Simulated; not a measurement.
# TiSi (Amm2): a series of runs, part 2 of 2

Earlier steps stand in the parts before.

**3. Relaxation of cell and atoms, RPBE**

input.yaml

```yaml
crystal:
  lattice:
    - [3.798949, 0.0, 0.0]
    - [0.0, 1.806697, 2.139481]
    - [0.0, -1.806697, 2.139481]
  atoms:
    - { symbol: Ti, position: [0.0, 0.044836, 0.044836] }
    - { symbol: Si, position: [0.5, 0.556664, 0.556664] }
hamiltonian:
  xc: rpbe
  pseudopotentials: { kind: paw }
kpoints:
  mp_grid: { grid: [7, 10, 10] }
scf:
  occupations: { method: fermi_dirac, width: 0.05 }
output:
  forces: true
  stress: true
  eigenvalues: true
relax:
  f_tol: 0.01
  max_steps: 40
  cell: { stress_tol: 0.05 }
```

Potentials or basis: built-in PAW.

On the command line:

```console
$ dft run input.yaml --threads 2 --pin off --max-ram 5632MiB --backend cpu --events-out ev --progress --plain --runs-dir out
```

Output:

```text
Warning: RAYON_NUM_THREADS=2 ignored (pool sized by the plan → 2); use --threads N
Engine: dft, x86_64-unknown-linux-gnu
Pseudopotentials: kind: paw
Pseudopotential: Ti, paw, valence charge 12, recommended cutoff 420 eV (normal), Ti.paw
Pseudopotential: Si, paw, valence charge 4, recommended cutoff 420 eV (normal), Si.paw
Functional definition: RPBE
  parameter kappa = 0.804
  parameter beta = 0.06672455060314922
  exchange = rpbe_x(kappa = kappa, mu = beta*pi^2/3)
  correlation = pbe_c(beta = beta)
Crystal: 2 atoms, lattice volume = 29.369 Å³
Basis set: ecut = 420 eV, 573 PW (Γ), exchange–correlation on 54×40×40 points (8 copies of the dense FFT grid, shifted against one another)
Bands: 12, of which v1, the nominal top of the filled ones, is band 8 counted from 1 (7 counted from 0)
Symmetry: 4 space group operations
Space group: Amm2 (ITA 38), of the structure as read, at distance tolerance 3.1e-5 Å
k-points: 124 of 700 (time reversal used)
Non-local potential: Ti, projectors of the file, l = 0: 3, l = 1: 2, l = 2: 3, l = 3: 1
Non-local potential: Si, projectors of the file, l = 0: 2, l = 1: 2, l = 2: 2
PAW form: soft (Blöchl's): semilocal exchange-correlation on the pseudo side does not see the compensation charge
PAW frozen core: Ti, regenerated for the run's functional, and the local potential with it (the file was generated under x = pbe(κ = 0.804, μ = 0.2195149727645171), c = pbe(β = 0.06672455060314922))
PAW frozen core: Si, regenerated for the run's functional, and the local potential with it (the file was generated under x = pbe(κ = 0.804, μ = 0.2195149727645171), c = pbe(β = 0.06672455060314922))
PAW one-centre angular grid: Ti, 590 points (default); XC on 64 Gauss nodes
PAW one-centre angular grid: Si, 110 points (default); XC on 64 Gauss nodes
Initial density: superposition of atomic densities (neutral atoms: chi_scale 0, normalization atom), corrected by the library's trained network
Initial wavefunctions: pseudopotential atomic-orbital guess
Functional: x = rpbe, c = pbe(β = 0.06672455060314922)
SCF iter   1: F=—  HF=-3143.937179 eV  |F-HF|=—  |Δ(HF+E_count)|=         —  Δρ=4.53e-3  dr2=4.39e-3  ethr=1.77e-3  ⟨swp⟩=5.0  Hψ=8041  notcnv=0
preconditioner: auto → none  [metal: Δε(μ)=0.009 eV  Ē_g=6.205 eV  σ=0.050 eV  W_gap=0.05  n_scr=6 (ndim 8)  ℏωp=19.4 eV  f_vac=0.000  D(μ)=0.98/eV (n_scr^D=6)  sad-step TF]
SCF iter   2: F=—  HF=-3143.936590 eV  |F-HF|=—  |Δ(HF+E_count)|=   5.89e-4  Δρ=2.63e-3  dr2=1.81e-3  ethr=2.74e-5  ⟨swp⟩=1.0  Hψ=2495  notcnv=0
SCF iter   3: F=—  HF=-3143.936450 eV  |F-HF|=—  |Δ(HF+E_count)|=   1.40e-4  Δρ=2.85e-4  dr2=3.77e-5  ethr=1.13e-5  ⟨swp⟩=2.4  Hψ=2080  notcnv=0
SCF iter   4: F=—  HF=-3143.936378 eV  |F-HF|=—  |Δ(HF+E_count)|=   7.19e-5  Δρ=7.05e-5  dr2=1.41e-6  ethr=2.36e-7  ⟨swp⟩=2.0  Hψ=1969  notcnv=0
SCF iter   5: F=—  HF=-3143.936378 eV  |F-HF|=—  |Δ(HF+E_count)|=   4.26e-9  Δρ=1.96e-5  dr2=1.08e-7  ethr=8.82e-9  ⟨swp⟩=2.5  Hψ=2298  notcnv=0
SCF iter   6: F=-3143.936378 eV  HF=-3143.936378 eV  |F-HF|=1.54e-10  |Δ(HF+E_count)|=   1.73e-9  Δρ=3.11e-6  dr2=2.01e-9  ethr=6.25e-10  ⟨swp⟩=3.7  Hψ=4174  notcnv=0
SCF 1 converged in 6 iterations: F = -3143.936378 eV  dr2 = 2.01e-9
relax step   1: F+E_penalty+E_count = -3143.93637847 eV  Δ(F+E_penalty+E_count) = +0.000e0 eV  max|allowed force component| = 4.888e-2 eV/Å  Δτ_max = 0.0000 Å  P = +2.746 GPa  Ω = 29.369 Å³  (6 SCF iters, dr2 threshold 1.00e-7 eV, accepted)
Crystal: 2 atoms, lattice volume = 30.036 Å³
Basis set: ecut = 420 eV, 581 PW (Γ), exchange–correlation on 54×40×40 points (8 copies of the dense FFT grid, shifted against one another)
Initial density: handed on by an earlier stage of this run
Initial wavefunctions: those handed on with the density
[... 47 lines left out ...]
iter 5 did not close the SCF: its close was put off for the readings that it lacked (scf_convergence_deferred on its scf_iter line)
SCF iter   5: F=-3143.943319 eV  HF=-3143.943319 eV  |F-HF|=9.69e-11  |Δ(HF+E_count)|=  1.50e-11  Δρ=1.16e-6  dr2=1.12e-10  ethr=3.88e-11  ⟨swp⟩=2.3  Hψ=2203  notcnv=0
SCF iter   6: F=-3143.943319 eV  HF=-3143.943319 eV  |F-HF|=9.09e-13  |Δ(HF+E_count)|=  1.08e-10  Δρ=1.35e-7  dr2=4.02e-12  ethr=1.00e-12  ⟨swp⟩=1.0  Hψ=4496  notcnv=0
SCF 5 converged in 6 iterations: F = -3143.943319 eV  dr2 = 4.02e-12
relax step   5: F+E_penalty+E_count = -3143.94331855 eV  Δ(F+E_penalty+E_count) = -3.739e-5 eV  max|allowed force component| = 4.639e-4 eV/Å  Δτ_max = 0.0038 Å  P = -0.003 GPa  Ω = 29.899 Å³  energy of the carried Pulay correction = -1.041e-4 eV  (6 SCF iters, dr2 threshold 5.42e-8 eV, accepted)
Initial wavefunctions: pseudopotential atomic-orbital guess (no wavefunctions were taken with the density)
iter 1 solved again at ethr=2.23e-8 eV; its pass at ethr=3.10e-3 eV (dr2=3.56e-6 eV) is discarded
SCF iter   1: F=—  HF=-3143.943476 eV  |F-HF|=—  |Δ(HF+E_count)|=         —  Δρ=1.29e-4  dr2=1.25e-7  ethr=2.23e-8  ⟨swp⟩=3.0  Hψ=11924  notcnv=0
SCF iter   2: F=—  HF=-3143.943409 eV  |F-HF|=—  |Δ(HF+E_count)|=   6.67e-5  Δρ=6.45e-5  dr2=3.09e-8  ethr=7.78e-10  ⟨swp⟩=2.1  Hψ=2091  notcnv=0
SCF iter   3: F=—  HF=-3143.943412 eV  |F-HF|=—  |Δ(HF+E_count)|=   3.45e-6  Δρ=5.89e-6  dr2=3.32e-9  ethr=1.93e-10  ⟨swp⟩=2.2  Hψ=1851  notcnv=0
SCF iter   4: F=—  HF=-3143.943412 eV  |F-HF|=—  |Δ(HF+E_count)|=   2.44e-8  Δρ=7.94e-7  dr2=1.75e-10  ethr=2.08e-11  ⟨swp⟩=1.9  Hψ=1795  notcnv=0
iter 5 did not close the SCF: its close was put off for the readings that it lacked (scf_convergence_deferred on its scf_iter line)
SCF iter   5: F=-3143.943412 eV  HF=-3143.943412 eV  |F-HF|=2.27e-12  |Δ(HF+E_count)|=  1.99e-10  Δρ=1.41e-7  dr2=6.45e-12  ethr=1.09e-12  ⟨swp⟩=2.0  Hψ=1763  notcnv=0
SCF iter   6: F=-3143.943412 eV  HF=-3143.943412 eV  |F-HF|=9.09e-13  |Δ(HF+E_count)|=  2.27e-12  Δρ=2.61e-8  dr2=9.08e-14  ethr=1.00e-12  ⟨swp⟩=3.8  Hψ=5495  notcnv=0
SCF 6 converged in 6 iterations: F = -3143.943412 eV  dr2 = 9.08e-14
relax step   6: F+E_penalty+E_count = -3143.94341247 eV  Δ(F+E_penalty+E_count) = -9.392e-5 eV  max|allowed force component| = 4.646e-4 eV/Å  Δτ_max = 0.0000 Å  P = -0.005 GPa  Ω = 29.899 Å³  stress off target by 1.33e-2 GPa  SCF on the basis re-selected at this cell (its energy is not comparable with the rows above)  (6 SCF iters)
basis re-selected at this cell: Δ(F+E_penalty+E_count) = -9.392e-5 eV, ΔP = -0.002 GPa vs the last step (what re-selecting the basis moved, of the pressure what is left beyond the Pulay correction that the steps carried, after the strain that the cell walked since its last selection, with what the two solves' SCF thresholds leave and, on support functions, any second-order correction that the steps lacked; it is no measure of the basis error at this ecutwfc). This SCF's stress stands 1.33e-2 GPa from its target on what of the cell is left free (relax.cell.stress_tol is 5.00e-2 GPa) and its largest allowed force component is 4.65e-4 eV/Å (relax.f_tol is 1.00e-2 eV/Å): within both
SCF converged after 6 iterations
Free energy (F): -3143.943412 eV
Harris-Foulkes:  -3143.943412 eV  (|F-HF|=9.09e-13)
Internal energy: -3143.934688 eV  (E = F + TS)
E sigma→0 (E₀):  -3143.939050 eV
Entropy (-TS):   -0.008724 eV (-4.362 meV/atom)
Fermi energy:    13.110502 eV
--- Per-component energies (eV) ---
  E_band       = -132.962594
  E_kinetic    = 315.622914
  E_local      = -968.864665  (includes V_loc(G=0)·N_el)
  E_nonlocal   = 32.066226
  E_hartree    = 416.103543
  E_xc         = -154.569542
  E_vxc        = -170.855253  (∫ρ·V_xc dr)
  E_paw        = -1567.745922  (= ΣΔE_a)
  E_vpaw       = -173.139052  (= ΣTr[D̂ρ^β])
  E_aug_tail   = 0.000151  (compensation charges beyond the density's cutoff)
  E_ewald      = -1216.471141
  E_core_change = -0.076253  (= ΣΔE_core)
  E_smearing   = -0.008724  (= −TS)
  E_closure    = -0.000000  (closes the sum)
  Σ components = -3143.943412   (vs F -3143.943412, Δ=0.00e0)
--- Forces (eV/Å), atoms counted from 1 ---
  atom   1  Ti    -0.00000000    -0.00000000     0.00046459
  atom   2  Si     0.00000000     0.00000000    -0.00046460
  max |Σ_I F_I| component: 4.51e-9 eV/Å
--- Stress (GPa, compression-positive) ---
       -0.013339      -0.000000       0.000000
       -0.000000      -0.006308       0.000000
        0.000000       0.000000       0.004443
  P = ⅓ Tr σ = -0.0051 GPa (-0.051 kbar)
--- Band table (eV; the first three rows and the last of 124) ---
  k-point 0: bands = ["-43.7286", "-20.0699", "-19.6752", "-19.5723", "1.5303", "10.7923", "11.4065", "12.0517", "14.7684", "15.4475", "15.9891", "18.2289"]
  k-point 1: bands = ["-43.7226", "-20.0637", "-19.7035", "-19.5913", "1.7281", "10.9450", "11.2845", "12.0375", "14.9405", "15.4824", "15.7687", "17.1270"]
  k-point 2: bands = ["-43.7067", "-20.0473", "-19.8146", "-19.6027", "2.3114", "10.9923", "11.1911", "11.7571", "15.2344", "15.3703", "15.6437", "15.7659"]
  k-point 123: bands = ["-43.6051", "-20.0879", "-20.0202", "-19.9702", "8.4192", "9.0524", "9.9173", "10.3844", "14.7270", "15.2699", "16.3666", "17.1584"]
--- Relaxed structure (5 steps of the walk, 5 accepted, 1 SCFs on fresh bases) ---
  F+E_penalty+E_count = -3143.94341247 eV   max|allowed force component| = 4.646e-4 eV/Å   (the final SCF, on the basis selected at the relaxed cell)
  cell:  # Å, volume = 29.8987 Å³
    - [3.8389473172293433, -2.0185876024775018e-18, -1.7734310588884805e-18]
    - [-1.958751807653927e-18, 1.8239907520357086, 2.134946848157878]
    - [-3.875963843381146e-20, -1.8239907520357086, 2.134946848157878]
  atoms:
    - { symbol: Ti, position: [-3.6599382006530695e-19, 0.05068953947796498, 0.05068953947796498] }
    - { symbol: Si, position: [0.49999999999999994, 0.5508104605220351, 0.5508104605220351] }
```

Run time: 7.8 s. Hardware: 2 threads of Intel Xeon 6975P-C (Granite Rapids), shared host; peak memory 0.44 GiB.

What came out:

```
Free energy                            : -3143.9434 eV
Relaxed volume                         : 14.95 Å³/atom
Relaxed cell                           : a = 3.839 Å, b = 2.808 Å, c = 2.808 Å, α = 81.02°, β = 90.00°, γ = 90.00°
Space group after relaxing (to 0.05 Å) : Cmmm (No. 65)
Energy gained by relaxing              : 3.5 meV/atom
Ionic steps                            : 6
Pressure after relaxing                : 0.0 GPa
Band gap on the k mesh                 : none (metal or under the smearing width)
```

The path:
| step | energy change (eV) | largest force (eV/Å) | volume (Å³) |
| --- | --- | --- | --- |
| 1 | 0.0000 | 0.0489 | 29.37 |
| 2 | -0.0059 | 0.0318 | 30.04 |
| 3 | -0.0065 | 0.0246 | 29.94 |
| 4 | -0.0069 | 0.0073 | 29.87 |
| 5 | -0.0069 | 0.0005 | 29.90 |
| 6 | -0.0070 | 0.0005 | 29.90 |

Final structure:
```
Ti Si
1.0
     3.83895    0.00000    0.00000
     0.00000    1.82399    2.13495
     0.00000   -1.82399    2.13495
Ti Si
1 1
Cartesian
  0.0000 0.0000 0.2164
  1.9195 0.0000 2.3519
```

Caveat: the plane-wave basis is chosen anew once the cell has moved, so the energies of steps on either side of that aren't comparable; the PAW data sets come from PBE, with cores solved anew for the run's functional, which leaves a small shift of forces and pressure.

**4. Relaxation of cell and atoms, revPBE**

input.yaml, as its differences from that of step 3:

```diff
@@ -9,3 +9,3 @@
 hamiltonian:
-  xc: rpbe
+  xc: revpbe
   pseudopotentials: { kind: paw }
```

On the command line:

```console
$ dft run input.yaml --threads 2 --pin off --max-ram 5632MiB --backend cpu --events-out ev --progress --plain --runs-dir out
```

Run time: 7.8 s. Hardware: 2 threads of Intel Xeon 6975P-C (Granite Rapids), shared host; peak memory 0.44 GiB.

Results (log left out):

```yaml
Free_energy: -3141.8434 eV
Relaxed_volume: 14.86 Å³/atom
Relaxed_cell: a = 3.834 Å, b = 2.801 Å, c = 2.801 Å, α = 81.09°, β = 90.00°, γ = 90.00°
Space_group_after_relaxing_to_0.05_Å: Cmmm (No. 65)
Energy_gained_by_relaxing: 2.4 meV/atom
Ionic_steps: 6
Pressure_after_relaxing: 0.0 GPa
Band_gap_on_the_k_mesh: none (metal or under the smearing width)
```

Step by step:
```csv
step,energy change (eV),largest force (eV/Å),volume (Å³)
1,0.0000,0.0478,29.37
2,-0.0038,0.0325,29.83
3,-0.0044,0.0231,29.77
4,-0.0047,0.0034,29.71
5,-0.0047,0.0009,29.72
6,-0.0048,0.0009,29.72
```

Final structure:
```xyz
2
Lattice="3.8341 0.0000 0.0000 0.0000 1.8208 2.1285 0.0000 -1.8208 2.1285" Properties=species:S:1:pos:R:3 pbc="T T T"
Ti    0.0000    0.0000    0.2156
Si    1.9171    0.0000    2.3450
```

Levels at points of the mesh, in eV from the Fermi level:
```tsv
k point	band 4	band 5	band 6	band 7	band 8	band 9	band 10	band 11	band 12
(0.00, 0.00, 0.00)	-32.64	-11.61	-2.34	-1.71	-1.07	1.67	2.35	2.90	5.16
(0.00, 0.00, -0.50)	-32.66	-7.57	-6.23	-2.80	-0.80	1.71	2.33	4.17	4.74
(0.00, -0.50, -0.50)	-33.02	-5.72	-3.71	-1.46	-1.19	-0.79	-0.26	2.81	3.09
```

Caveat: the plane-wave basis is chosen anew once the cell has moved, so the energies of steps on either side of that aren't comparable; the PAW data sets come from PBE, with cores solved anew for the run's functional, which leaves a small shift of forces and pressure.

**5. Relaxation of cell and atoms, BLYP**

input.yaml, as its differences from that of step 4:

```diff
@@ -9,3 +9,3 @@
 hamiltonian:
-  xc: revpbe
+  xc: blyp
   pseudopotentials: { kind: paw }
```

On the command line:

```console
$ dft run input.yaml --threads 2 --pin off --max-ram 5632MiB --backend cpu --events-out ev --progress --plain --runs-dir out
```

Wall time 9.4 s (2 threads of Intel Xeon 6975P-C (Granite Rapids), shared host); peak memory 0.44 GiB.

It converged, with:

```
Free energy                            : -3145.9764 eV
Relaxed volume                         : 15.47 Å³/atom
Relaxed cell                           : a = 3.821 Å, b = 2.871 Å, c = 2.871 Å, α = 79.16°, β = 90.00°, γ = 90.00°
Space group after relaxing (to 0.05 Å) : Cmmm (No. 65)
Energy gained by relaxing              : 13.1 meV/atom
Ionic steps                            : 7
Pressure after relaxing                : 0.0 GPa
Band gap on the k mesh                 : none (metal or under the smearing width)
```

The path:
| step | energy change (eV) | largest force (eV/Å) | volume (Å³) |
| --- | --- | --- | --- |
| 1 | 0.0000 | 0.0286 | 29.37 |
| 2 | -0.0241 | 0.0094 | 30.97 |
| 3 | -0.0250 | 0.0104 | 30.84 |
| 4 | -0.0254 | 0.0057 | 30.87 |
| 5 | -0.0257 | 0.0012 | 30.96 |
| 6 | -0.0257 | 0.0003 | 30.94 |
| 7 | -0.0263 | 0.0003 | 30.94 |

Final structure:
```xyz
2
Lattice="3.8211 0.0000 0.0000 0.0000 1.8293 2.2129 0.0000 -1.8293 2.2129" Properties=species:S:1:pos:R:3 pbc="T T T"
Ti    0.0000    0.0000    0.2237
Si    1.9106    0.0000    2.4384
```

Levels at points of the mesh, in eV from the Fermi level:
```csv
k point,band 6,band 7,band 8,band 9,band 10,band 11
"(0.00, 0.00, 0.00)",-2.04,-1.33,-0.95,1.42,2.20,2.48
"(0.00, 0.00, -0.50)",-5.81,-2.55,-0.85,1.65,2.06,3.80
"(0.00, -0.50, -0.50)",-3.61,-1.14,-1.01,-0.61,-0.14,2.66
```

Caveat: the plane-wave basis is chosen anew once the cell has moved, so the energies of steps on either side of that aren't comparable; the PAW data sets come from PBE, with cores solved anew for the run's functional, which leaves a small shift of forces and pressure.

**6. Relaxation of cell and atoms, r2SCAN**

input.yaml, as its differences from that of step 5:

```diff
@@ -9,3 +9,3 @@
 hamiltonian:
-  xc: blyp
+  xc: r2scan
   pseudopotentials: { kind: paw }
```

Potentials or basis: built-in PAW.

On the command line:

```console
$ dft run input.yaml --threads 2 --pin off --max-ram 5632MiB --backend cpu --events-out ev --progress --plain --runs-dir out
```

It took 16 s on 2 threads of Intel Xeon 6975P-C (Granite Rapids), shared host; peak memory 0.53 GiB.

Results (log left out):

| Item | Value |
| --- | --- |
| Free energy | -3144.5176 eV |
| Relaxed volume | 14.40 Å³/atom |
| Relaxed cell | a = 3.816 Å, b = 2.761 Å, c = 2.761 Å, α = 81.70°, β = 90.00°, γ = 90.00° |
| Space group after relaxing (to 0.05 Å) | Cmmm (No. 65) |
| Energy gained by relaxing | 3.4 meV/atom |
| Ionic steps | 6 |
| Pressure after relaxing | 0.0 GPa |
| Band gap on the k mesh | none (metal or under the smearing width) |

The path:
```tsv
step	energy change (eV)	largest force (eV/Å)	volume (Å³)
1	0.0000	0.0466	29.37
2	-0.0056	0.0384	28.77
3	-0.0065	0.0242	28.80
4	-0.0070	0.0013	28.81
5	-0.0070	0.0006	28.79
6	-0.0068	0.0005	28.79
```

Final structure:
```
Ti Si
1.0
     3.81597    0.00000    0.00000
     0.00000    1.80616    2.08883
     0.00000   -1.80616    2.08883
Ti Si
1 1
Direct
  0.00000 0.05080 0.05080
  0.50000 0.55070 0.55070
```

Levels at points of the mesh, in eV from the Fermi level:
```tsv
k point	band 5	band 6	band 7	band 8	band 9	band 10	band 11	band 12
(0.00, 0.00, 0.00)	-12.58	-2.63	-2.05	-1.34	1.89	2.64	3.37	5.72
(0.00, 0.00, -0.50)	-8.10	-6.87	-3.12	-0.90	1.99	2.64	4.50	4.93
(0.00, -0.50, -0.50)	-6.00	-4.07	-1.77	-1.29	-0.88	-0.34	3.27	3.28
```

Caveat: the plane-wave basis is chosen anew once the cell has moved, so the energies of steps on either side of that aren't comparable; the PAW data sets come from PBE, with cores solved anew for the run's functional, which leaves a small shift of forces and pressure.

**7. Overview**

```csv
level,cutoff (eV),gap on the mesh (eV),pressure (GPa),relaxed volume (Å³/atom)
PBEsol,420,none,0.0,14.13
RPBE,420,none,0.0,14.95
revPBE,420,none,0.0,14.86
BLYP,420,none,0.0,15.47
r2SCAN,500,none,0.0,14.40
```

Alike in all rows: task relaxation of cell and atoms; potentials or basis built-in PAW; no spin polarisation; cell relaxed; k mesh 7 × 10 × 10; smearing fermi-dirac 0.05 eV.

Caveats: the plane-wave basis is chosen anew once the cell has moved, so the energies of steps on either side of that aren't comparable; the PAW data sets come from PBE, with cores solved anew for the run's functional, which leaves a small shift of forces and pressure.

Total energies depend on the potentials used, so only differences within one code and one set of settings carry meaning.
